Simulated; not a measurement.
**Equilibrium volume of CuAu by functional**

```cif
data_structure
_symmetry_space_group_name_H-M 'P4/mmm'
_symmetry_Int_Tables_number 123
_cell_length_a 2.8000
_cell_length_b 2.8000
_cell_length_c 3.6700
_cell_angle_alpha 90.000
_cell_angle_beta 90.000
_cell_angle_gamma 90.000
_cell_volume 28.77
loop_
_atom_site_label
_atom_site_type_symbol
_atom_site_symmetry_multiplicity
_atom_site_Wyckoff_symbol
_atom_site_fract_x
_atom_site_fract_y
_atom_site_fract_z
_atom_site_occupancy
Cu1 Cu 1 d 0.50000 0.50000 0.50000 1
Au1 Au 1 a 0.00000 0.00000 0.00000 1
```

The runs use the primitive cell with vectors (2.800, 0.000, 0.000), (0.000, 2.800, 0.000), (0.000, 0.000, 3.670) Å, to which the k mesh refers.

The cell comes from COD entry 9004223, which wasn't checked; take it as a given geometry.

No spin–orbit coupling, which matters for the heavy atoms here.

All-electron LAPW, scalar-relativistic.

The runs use a Γ-centred 13×13×10 k mesh, Fermi–Dirac smearing of 0.05 eV, basis error target 0.25 meV/atom, no spin polarisation.

With PBE, a Birch–Murnaghan fit over five volumes gives V0 = 15.00 Å³/atom, B0 = 140.6 GPa and B0′ = 5.53. At the listed cell (14.39 Å³/atom) the functionals give these pressures:

| functional | P (GPa) |
| --- | --- |
| PBE | 6.64 |
| LDA | -7.33 |
| PBEsol | -2.02 |
| r²SCAN | 1.63 |

(1) Taking the stiffness at this cell, B = B0 + B0′P = 177.3 GPa, to hold for all functionals, estimate each one's zero-pressure volume for this shape.

(2) A second LDA run at V/V(cell) = 0.96 gives -0.39 GPa. Use both LDA points to improve its estimate.

(3) A second r²SCAN run at V/V(cell) = 1.04 gives -4.24 GPa. Use both r²SCAN points to improve its estimate.

## Answers

(1) Murnaghan's form from the cell, V0 = V (1 − B0′P/B)^(−1/B0′), gives LDA 13.86, PBEsol 14.23, r²SCAN 14.52 Å³/atom, against 15.00 for PBE; in length, LDA -2.6 %, PBEsol -1.8 %, r²SCAN -1.1 % from PBE. Each functional's own stiffness differs, by 20 to 30 % at times, and the shifts of volume are uncertain by as much.

(2) The mean modulus over that step is −ΔP/Δln V = 170 GPa. A Murnaghan curve with the same B0′ through both points has B0 = 192 GPa and V0 = 13.78 Å³/atom, which replaces the first estimate of 13.86.

(3) The mean modulus over that step is −ΔP/Δln V = 150 GPa. A Murnaghan curve with the same B0′ through both points has B0 = 158 GPa and V0 = 14.53 Å³/atom, which confirms the first estimate of 14.52.

Timing: 10 timed runs behind this (inputs of 2 atoms) took 42 s to 2 min of wall time each (median 63 s), on one thread of Intel Xeon 6975P-C (Granite Rapids), where recorded. Some hosts were shared, so the times are rough. The program was a development build.
